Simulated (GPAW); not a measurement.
Runs of GPAW 26.7.0 on V. It takes space group Im-3m (No. 229, cubic). The conventional cell has a = 3.029 Å, b = 3.029 Å, c = 3.029 Å, α = 90.00°, β = 90.00°, γ = 90.00°. V (site symmetry m-3m) has 8 V at 2.62 Å as nearest neighbours. 

```csv
task,level,U,cell,optimizer,fmax,max steps,convergence,band path,gap on the mesh (eV),pressure (GPa),moment (μB)
relaxation of cell and atoms,PBEsol,-,relaxed,BFGS,0.02 eV/Å,60,density=1e-05 forces=0.0001,-,none,0.2,0.00
band structure,PBEsol+U,V d U = 2 eV,as given,-,-,-,-,"GHNGPH,PN",-,-5.2,(b)
band structure,PBEsol+U,V d U = 8 eV,as given,-,-,-,-,"GHNGPH,PN",-,72.8,2.78
band structure,PBEsol,-,as given,-,-,-,-,"GHNGPH,PN",-,-10.7,0.00
relaxation of cell and atoms,PBEsol,-,relaxed to 5 GPa,BFGS,0.02 eV/Å,60,density=1e-05 forces=0.0001,-,none,5.0,0.00
band structure,PBEsol+U,V d U = 6 eV,as given,-,-,-,-,"GHNGPH,PN",-,58.8,2.63
relaxation of cell and atoms,PBEsol,-,relaxed to 30 GPa,BFGS,0.02 eV/Å,60,density=1e-05 forces=0.0001,-,none,30.0,0.00
band structure,PBEsol+U,V d U = 3 eV,as given,-,-,-,-,"GHNGPH,PN",-,(a),0.92
relaxation of cell and atoms,PBEsol,-,relaxed to 20 GPa,BFGS,0.02 eV/Å,60,density=1e-05 forces=0.0001,-,none,20.0,0.00
band structure,PBEsol+U,V d U = 4 eV,as given,-,-,-,-,"GHNGPH,PN",-,15.9,1.47
relaxation of cell and atoms,PBEsol,-,relaxed to 10 GPa,BFGS,0.02 eV/Å,60,density=1e-05 forces=0.0001,-,none,10.0,0.00
```

Alike in all rows: potentials or basis PAW data sets generated in the run's folder for this functional, pw; spin collinear, ferromagnetic start; k mesh 12 × 12 × 12; cutoff (eV) 600; smearing fermi-dirac 0.05 eV.

Question: Fill in the values left out.

Answer: (a) 0.9; (b) 0.62.

Caveats: each step starts from the last one's moments, so a moment once lost doesn't come back (some runs); the real-space grid changes only in steps as the cell moves (some runs); the U is typed as a test and isn't derived for this compound (some runs); the pressure on the cell as given is tens of GPa (some runs).

A gap of «none» marks a metal or a gap under the smearing width.

Runs at the PBE level aren't shown here.

Wall-clock times: PBEsol band structure, 39 s; PBEsol+U band structure (5 runs), 36 to 51 s each; PBEsol cell relaxation (5 runs), 52 to 80 s each. They ran on one thread of various AMD EPYC and Arm Neoverse processors. Each time covers all that its run computed. The hosts were shared with other jobs, which can slow a run.
